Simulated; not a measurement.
EuZn2Sb2:

```
CELL_PARAMETERS angstrom
4.51087 0.00000 0.00000
-2.25543 3.90652 0.00000
0.00000 0.00000 7.52255
ATOMIC_POSITIONS crystal
Eu 0.00000 0.00000 0.00000
Sb 0.33333 0.66667 0.26743
Sb 0.66667 0.33333 0.73257
Zn 0.33333 0.66667 0.63850
Zn 0.66667 0.33333 0.36150
```

The cell is a database's computed one.

Alike in all runs: program unnamed; functional PBE; potentials or basis built-in PAW; cutoff 420 eV (not typed: the program's choice for these potentials); k mesh 7 × 7 × 4; occupations fermi-dirac, width 0.05 eV.

Starts and where they ended:

```csv
start,free energy over the lowest (meV/atom),net moment (μB),site or absolute moments (μB),gap
"collinear spin, random start of up to 8.03 μB",0.0,6.95,Eu +6.83; Sb -0.02; Zn -0.00,none (metal or under the smearing width)
no spin polarisation,1434.1,-,-,none (metal or under the smearing width)
"collinear spin, ferromagnetic start of up to 7 μB",0.0,6.95,Eu +6.83; Sb -0.02; Zn -0.00,none (metal or under the smearing width)
```

Allowing spin polarisation gains 1434 meV/atom. A still lower state may exist.

Caveats: without U or exact exchange the f levels are misplaced, which can close gaps and shift moments and volumes; spin-orbit coupling is left out, which moves the levels of the heavy elements (some runs); a cell with one magnetic atom can't hold antiferromagnetic order, which such compounds often take (some runs); the magnetic or orbital state may not be the lowest (some runs).

Cost: 3 timed runs behind this (PBE single point; inputs of 5 atoms) took 14 to 27 s of wall time each, on 2 threads of Intel Xeon Platinum 8488C (Sapphire Rapids). Launch command: `dft run input.yaml --threads 2 --pin off --max-ram 5632MiB --backend cpu --events-out ev --progress --plain --runs-dir out`. The hosts were shared, and the program was a development build.
